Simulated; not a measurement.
# IrW: a listed cell, distorted in several ways, part 2 of 2

A set of self-consistent runs on IrW under moves of single atoms, random distortions, further strains and shifts, distortions that keep the symmetry, to map its energy surface near the listed cell.

DFT PBEsol, scalar-relativistic, plane waves, PAW. Earlier steps stand in the parts before.

## 6. A change within a subgroup

Against the listed cell: strain xx, yy, zz, yz, xz, xy = +6.8, -4.3, +2.5, +0.8, +0.0, +0.0 %; atoms moved by 0.15 Å root mean square, at most 0.20 Å.

Input file input.yaml:

```yaml
crystal:
  lattice:
    - [4.7556264, 0.0, 0.0]
    - [0.0, 2.640354, 0.0208932]
    - [0.0, 0.03641927, 4.9317561]
  atoms:
    - { symbol: Ir, position: [0.25, 0.4714881381, 0.6295361715] }
    - { symbol: Ir, position: [0.75, 0.5285118619, 0.3704638285] }
    - { symbol: W, position: [0.25, 0.0061745578, 0.1508577646] }
    - { symbol: W, position: [0.75, -0.0061745578, 0.8491422354] }
basis:
  ecutwfc: 420
kpoints:
  mp_grid: { grid: [10, 16, 10] }
hamiltonian:
  xc: pbesol
scf:
  occupations: { method: gaussian, width: 0.1 }
output:
  forces: true
  stress: true
  eigenvalues: true
  populations: true
```

Started as:

```sh
$ dft run input.yaml --threads 1 --pin off --max-ram 1331MiB --backend cpu --events-out ev --progress --plain --runs-dir out
```

Log (excerpt; [...] marks lines left out):

```text
Warning: RAYON_NUM_THREADS=1 ignored (pool sized by the plan → 1); use --threads N
[...]
Pseudopotentials: kind: paw
Pseudopotential: Ir, paw, valence charge 17, recommended cutoff 420 eV (normal), Ir.paw
Pseudopotential: W, paw, valence charge 14, recommended cutoff 420 eV (normal), W.paw
Functional definition: PBEsol
[...]
Crystal: 4 atoms, lattice volume = 61.922 Å³
Basis set: ecut = 420 eV, 1223 PW (Γ), exchange–correlation on 64×36×72 points (8 copies of the dense FFT grid, shifted against one another)
Bands: 38, of which v1, the nominal top of the filled ones, is band 31 counted from 1 (30 counted from 0)
Symmetry: 4 space group operations
Space group: P21/m (ITA 11), of the structure as read, at distance tolerance 4.0e-5 Å
k-points: 492 of 1600
[...]
SCF iter   1: F=—  HF=-44111.085411 eV  |F-HF|=—  |Δ(HF+E_count)|=         —  Δρ=1.71e-2  dr2=3.59e-1  ethr=1.77e-3  ⟨swp⟩=5.2  Hψ=62825  notcnv=0  defer=1
[...]
SCF converged after 6 iterations
Free energy (F): -44111.051125 eV
[...]
E sigma→0 (E₀):  -44111.041626 eV
Entropy (-TS):   -0.018999 eV (-4.750 meV/atom)
Fermi energy:    22.691796 eV
[...]
--- Forces (eV/Å), atoms counted from 1 ---
  atom   1  Ir     0.00000000     0.52438450     2.03046795
  atom   2  Ir     0.00000000    -0.52438450    -2.03046795
  atom   3  W      0.00000000    -0.01556832     0.63483771
  atom   4  W      0.00000000     0.01556832    -0.63483771
[...]
--- Stress (GPa, compression-positive) ---
      -29.967410       0.000000       0.000000
        0.000000      12.426306      -0.187691
        0.000000      -0.187692     -14.531520
  P = ⅓ Tr σ = -10.6909 GPa (-106.909 kbar)
--- Band table (eV; the first three rows and the last of 492) ---
[...]
--- Löwdin populations: 4 sites ---
  site symbol       q [e]
     0     Ir     16.7292
     1     Ir     16.7292
     2      W     13.9386
     3      W     13.9386
  spilling = 0.010717 (of n_electrons = 62.000000)
```

It took 28 s on 1 thread of an x86-64 CPU, shared host; peak memory 0.97 GiB.

Per atom:

```csv
atom,Löwdin electrons
Ir1,16.73
Ir2,16.73
W3,13.94
W4,13.94
```

The Löwdin counts miss 0.66 of the 62 electrons, which the atomic orbitals do not span, so they are no charges.

## 7. Random moves and strain, cell strained

Against the listed cell: strain xx, yy, zz, yz, xz, xy = -2.0, -2.8, -2.1, -0.1, +0.3, +0.3 %; atoms moved by 0.03 Å root mean square, at most 0.04 Å.

Input file input.yaml:

```yaml
crystal:
  lattice:
    - [4.36171344, 0.01522584, 0.01486968]
    - [0.0094392, 2.6826372, -0.0021528]
    - [0.01606874, -0.00375258, 4.71107553]
  atoms:
    - { symbol: Ir, position: [0.2536972147, 0.5118188406, 0.6674676782] }
    - { symbol: Ir, position: [0.745754717, 0.4903224638, 0.336446269] }
    - { symbol: W, position: [0.248465858, 0.0029963768, 0.1623543962] }
    - { symbol: W, position: [0.7520844564, -0.0051376812, 0.8337316566] }
basis:
  ecutwfc: 420
kpoints:
  mp_grid: { grid: [8, 14, 8] }
hamiltonian:
  xc: pbesol
scf:
  occupations: { method: gaussian, width: 0.1 }
output:
  forces: true
  stress: true
  eigenvalues: true
```

Started as:

```sh
$ dft run input.yaml --threads 1 --pin off --max-ram 1331MiB --backend cpu --events-out ev --progress --plain --runs-dir out
```

Log (excerpt; [...] marks lines left out):

```text
Warning: RAYON_NUM_THREADS=1 ignored (pool sized by the plan → 1); use --threads N
[...]
[... 4 set-up lines as earlier in the session ...]
[...]
Crystal: 4 atoms, lattice volume = 55.122 Å³
Basis set: ecut = 420 eV, 1083 PW (Γ), exchange–correlation on 60×36×64 points (8 copies of the dense FFT grid, shifted against one another)
Bands: 38, of which v1, the nominal top of the filled ones, is band 31 counted from 1 (30 counted from 0)
Symmetry: 1 space group operations
Space group: P1 (ITA 1), of the structure as read, at distance tolerance 3.8e-5 Å
k-points: 452 of 896 (time reversal used)
[...]
SCF iter   1: F=—  HF=-44112.076596 eV  |F-HF|=—  |Δ(HF+E_count)|=         —  Δρ=1.22e-2  dr2=7.97e-2  ethr=1.77e-3  ⟨swp⟩=5.3  Hψ=60814  notcnv=0  defer=16
[...]
SCF iter   6: F=-44112.068335 eV  HF=-44112.068335 eV  |F-HF|=4.37e-9  |Δ(HF+E_count)|=   3.17e-8  Δρ=3.36e-6  dr2=7.49e-9  ethr=1.61e-10  ⟨swp⟩=8.5  Hψ=64716  notcnv=0
[...]
SCF converged after 6 iterations
Free energy (F): -44112.068335 eV
[...]
E sigma→0 (E₀):  -44112.061587 eV
Entropy (-TS):   -0.013495 eV (-3.374 meV/atom)
Fermi energy:    25.973739 eV
[...]
--- Forces (eV/Å), atoms counted from 1 ---
  atom   1  Ir    -0.39631318    -0.45589370     0.54553358
  atom   2  Ir     0.45438487     0.32420589    -1.15254378
  atom   3  W     -0.03916002    -0.08921966     0.99379270
  atom   4  W     -0.01891075     0.22090654    -0.38678300
[...]
--- Stress (GPa, compression-positive) ---
       25.668763      -1.550842      -2.159152
       -1.550842      29.313087       1.697285
       -2.159152       1.697285      27.544972
  P = ⅓ Tr σ = 27.5089 GPa (275.089 kbar)
--- Band table (eV; the first three rows and the last of 452) ---
[...]
```

Wall time 28 s (1 thread of an x86-64 CPU, shared host); peak memory 0.92 GiB.

## 8. A distortion of lower symmetry

What differs from the listed cell: strain xx, yy, zz, yz, xz, xy = -0.5, -0.3, -1.9, +0.0, +0.0, -0.1 %; atoms moved by 0.10 Å root mean square, at most 0.10 Å.

Input file input.yaml:

```yaml
crystal:
  lattice:
    - [4.43014068, -0.0042294, 0.0]
    - [-0.002622, 2.7527964, 0.0]
    - [0.0, 0.0, 4.72074564]
  atoms:
    - { symbol: Ir, position: [0.2504013286, 0.5351012747, 0.6692513601] }
    - { symbol: Ir, position: [0.7504013286, 0.5351012747, 0.3307486399] }
    - { symbol: W, position: [0.2495986714, -0.0351012747, 0.1739095375] }
    - { symbol: W, position: [0.7495986714, -0.0351012747, 0.8260904625] }
basis:
  ecutwfc: 420
kpoints:
  mp_grid: { grid: [8, 14, 8] }
hamiltonian:
  xc: pbesol
scf:
  occupations: { method: gaussian, width: 0.1 }
output:
  forces: true
  stress: true
  eigenvalues: true
  populations: true
```

Started as:

```sh
$ dft run input.yaml --threads 1 --pin off --max-ram 1331MiB --backend cpu --events-out ev --progress --plain --runs-dir out
```

Log (excerpt; [...] marks lines left out):

```text
Warning: RAYON_NUM_THREADS=1 ignored (pool sized by the plan → 1); use --threads N
[...]
[... 4 set-up lines as earlier in the session ...]
[...]
Crystal: 4 atoms, lattice volume = 57.571 Å³
Basis set: ecut = 420 eV, 1137 PW (Γ), exchange–correlation on 60×40×64 points (8 copies of the dense FFT grid, shifted against one another)
Bands: 38, of which v1, the nominal top of the filled ones, is band 31 counted from 1 (30 counted from 0)
Symmetry: 2 space group operations
Space group: Pc (ITA 7), of the structure as read, at distance tolerance 3.9e-5 Å
k-points: 290 of 896 (time reversal used)
[...]
SCF converged after 6 iterations
Free energy (F): -44112.074407 eV
[...]
E sigma→0 (E₀):  -44112.067463 eV
Entropy (-TS):   -0.013887 eV (-3.472 meV/atom)
Fermi energy:    24.769368 eV
[...]
--- Forces (eV/Å), atoms counted from 1 ---
  atom   1  Ir    -0.04966487    -1.63092477     0.72182156
  atom   2  Ir    -0.04966487    -1.63092477    -0.72182156
  atom   3  W      0.04966477     1.63090904    -0.32313175
  atom   4  W      0.04966477     1.63090904     0.32313175
[...]
--- Stress (GPa, compression-positive) ---
       11.176348       0.474513       0.000000
        0.474513       6.236528      -0.000000
        0.000000      -0.000000      17.939549
  P = ⅓ Tr σ = 11.7841 GPa (117.841 kbar)
--- Band table (eV; the first three rows and the last of 290) ---
[...]
--- Löwdin populations: 4 sites ---
  site symbol       q [e]
     0     Ir     16.7313
     1     Ir     16.7313
     2      W     13.9499
     3      W     13.9499
  spilling = 0.010283 (of n_electrons = 62.000000)
```

Run time: 25 s. Hardware: 1 thread of an x86-64 CPU, shared host; peak memory 0.72 GiB.

Per atom:

```
atom  Löwdin electrons
 Ir1             16.73
 Ir2             16.73
  W3             13.95
  W4             13.95
```

The Löwdin counts miss 0.64 of the 62 electrons, which the atomic orbitals do not span, so they are no charges.

Sizes of the forces (eV/Å): Ir1 1.78, Ir2 1.78, W3 1.66, W4 1.66.

## 9. All points side by side

What follows sums up all 2 parts.

```
step                                    case  energy (meV/atom)  pressure (GPa)  largest force (eV/Å)  gap on the mesh (eV)
   2    a distortion that keeps the symmetry               +0.0            12.4                  2.21                  0.00
   3         a change within the space group             +483.5            60.2                  2.99                  0.00
   4                          one atom moved            +142.6*            10.3                  6.06                  0.00
   5         a change within the space group             +110.2            -5.7                  2.89                  0.00
   6              a change within a subgroup             +264.4           -10.7                  2.10                  0.00
   7  random moves and strain, cell strained              +9.4*            27.5                  1.28                  0.00
   8          a distortion of lower symmetry              +7.9*            11.8                  1.78                  0.00
```

Energies are counted from step 2, with the smearing taken to zero; a star marks another k mesh, which can shift energies by itself, so starred rows don't rank against the others. A gap of 0.00 means none on the mesh at this level.

**Reading.** Among the distorted cells of the listed formula and level the largest force, 6.06 eV/Å, acts on Ir1 in step 4. The pressure is 60.2 GPa in the smallest cell and -10.7 GPa in the largest; between them shape and moved atoms count too. The distorted cells of the listed formula and level show no gap on the mesh. Spin-orbit coupling is left out for Ir, W.
